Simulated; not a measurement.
Method: DFT, PBE, PAW with the program's default frozen-core files, scalar-relativistic.

Fixed geometries (conventional cell, sites, source; prototypes and MP cells may be hypothetical) and settings:

VPbO3: P4mm, a = 3.80 Å, b = 3.80 Å, c = 4.67 Å, α = 90.00°, β = 90.00°, γ = 90.00°; V 1a (0.000 0.000 0.000), Pb 1b (0.500 0.500 0.571), O 2c (0.500 0.000 0.881), O 1a (0.000 0.000 0.358); COD 4000425, measured; 9×9×8 k mesh, smearing 0.05 eV, cell moment 1.0 μB from parallel starts
Pb2Au: I4/mcm, a = 7.32 Å, b = 7.32 Å, c = 5.66 Å, α = 90.00°, β = 90.00°, γ = 90.00°; Pb 8h (0.158 0.658 0.000), Au 4a (0.000 0.000 0.250); COD 1510272, reported, may be off; 7×7×6 k mesh, smearing 0.08 eV, no spin
PbS: F-43m, a = 6.64 Å, b = 6.64 Å, c = 6.64 Å, α = 90.00°, β = 90.00°, γ = 90.00°; Pb 4a (0.000 0.000 0.000), S 4d (0.250 0.250 0.750); zincblende type, relaxed by us; 11×11×11 k mesh, smearing 0.03 eV, no spin
RhPb2: I4/mcm, a = 6.65 Å, b = 6.65 Å, c = 5.85 Å, α = 90.00°, β = 90.00°, γ = 90.00°; Rh 4a (0.000 0.000 0.250), Pb 8h (0.158 0.658 0.000); COD 1523056, reported, may be off; 7×7×7 k mesh, smearing 0.08 eV, no spin
TiPbO3: P4mm, a = 3.90 Å, b = 3.90 Å, c = 4.15 Å, α = 90.00°, β = 90.00°, γ = 90.00°; Ti 1b (0.500 0.500 0.538), Pb 1a (0.000 0.000 0.000), O 1b (0.500 0.500 0.113), O 2c (0.500 0.000 0.615); COD 2107521, measured; 9×9×8 k mesh, smearing 0.03 eV, no spin

Semilocal functionals give too small gaps and can close them; gaps under 0.4 eV may also close off the mesh.

Spin–orbit coupling is left out, though it moves levels of the heavy atoms by tenths of an eV or more.

(1) Order by the Bader charge on Pb, lowest value first.
A. RhPb2 (I4/mcm)
B. Pb2Au (I4/mcm)
C. TiPbO3 (P4mm)
D. VPbO3 (P4mm)
E. PbS (F-43m)

## Answers

(1) A (+0.27 e), B (+0.29 e), E (+0.97 e), D (+1.36 e), C (+1.38 e).

Run times: 5 timed runs behind this (inputs of 2 to 6 atoms) took 21 to 50 s of wall time each (median 35 s), on 1 to 2 threads of Arm Neoverse V1 (where recorded). Some hosts were shared, so the times are rough. The program was a development build.
